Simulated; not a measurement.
## LiMgAlH6: Electrostatic potentials at the Al nuclei

Cell: a computed structure from the Materials Project (it need not be an observed phase) whose atoms were relaxed with PBE, the cell held.

Space group P321 (No. 150); a = 8.0005, c = 4.3738 Å, γ = 120.00°.

| site | Wyckoff | site symmetry | x | y | z |
| --- | --- | --- | --- | --- | --- |
| Li | 3f | .2. | 0.2961 | 0.2961 | 0.5000 |
| Mg | 3e | .2. | 0.6376 | 0.6376 | 0.0000 |
| Al7 | 1a | 32. | 0.0000 | 0.0000 | 0.0000 |
| Al8 | 2d | 3.. | 0.3333 | 0.6667 | 0.4977 |
| H10 | 6g | 1 | 0.2093 | 0.0950 | 0.7805 |
| H16 | 6g | 1 | 0.8735 | 0.4541 | 0.7284 |
| H22 | 6g | 1 | 0.5407 | 0.7635 | 0.7227 |

One atom of each set is listed.

Level of theory: DFT, PBE, plane waves and PAW, scalar-relativistic, 420 eV cutoff, Γ-centred 4×4×6 k-points, Fermi–Dirac smearing 0.02 eV.

The potential at a nucleus is that of all electrons and the other nuclei. A higher potential binds the core electrons more strongly, so differences between sites of one element are the initial-state part of core-level shifts.

Problem. Rank the Al sites by the potential at the nucleus, lowest first, and give each against the lowest.
A. Al8: 6 H at 1.74–1.75 Å
B. Al7: 6 H at 1.74 Å

Solution. B (0.00 V), A (0.20 V).

Run time: a run of the calculation behind this (27 atoms in its input) took 60 s on one thread of Arm Neoverse V1. Command: `dft run input.yaml --threads 1 --pin off --max-ram 2560MiB --backend cpu --events-out ev --progress --plain --runs-dir out`. The host was shared with other jobs. The program was a development build.
